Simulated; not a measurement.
# CdAu: two-dimensional strain map

Theory: DFT LDA, scalar-relativistic, plane waves, PAW. Settings: plane waves to 420 eV, k-mesh 14×14×14 (Γ-centred), Gaussian smearing 0.15 eV. Spin–orbit coupling is left out, which can shift energies with elements as heavy as these. No spin polarisation. Energies are free energies at this smearing, counted from the undisturbed cell; pressure is positive in compression.

The undisturbed cell (as given, not relaxed at this level; it stands at -6.2 GPa):

```yaml
crystal:
  lattice:
    - [3.34000, 0.00000, 0.00000]
    - [0.00000, 3.34000, 0.00000]
    - [0.00000, 0.00000, 3.34000]
  atoms:
    - { symbol: Cd, position: [0.50000, 0.50000, 0.50000] }
    - { symbol: Au, position: [0.00000, 0.00000, 0.00000] }
```

The cell is strained by p along both x and y and by q along z, fractional coordinates fixed. Points are written (p, q).

Energy above the undisturbed cell in meV/atom (a dash: not computed):

| p \ q | -0.050 | -0.025 | 0.000 | 0.025 | 0.050 |
| --- | --- | --- | --- | --- | --- |
| -0.050 | 61.2 | 22.8 | -3.3 | -18.3 | -22.9 |
| -0.025 | -3.2 | – | -20.3 | – | – |
| 0.000 | -21.0 | – | 0.0 | – | 47.1 |
| 0.050 | 42.9 | – | 118.8 | – | 210.1 |

Pressure in GPa:

```csv
p \ q,-0.050,-0.025,0.000,0.025,0.050
-0.050,17.4,12.0,7.4,3.4,-0.1
-0.025,7.2,–,-0.5,–,–
0.000,-0.4,–,-6.2,–,-10.2
0.050,-9.9,–,-13.0,–,-14.9
```

Time and hardware: 13 of the runs behind this (LDA single point; inputs of 2 atoms) took 2.4 to 9.2 s of wall time each (median 6.8 s), on one thread (processor not recorded). The program was a development build.
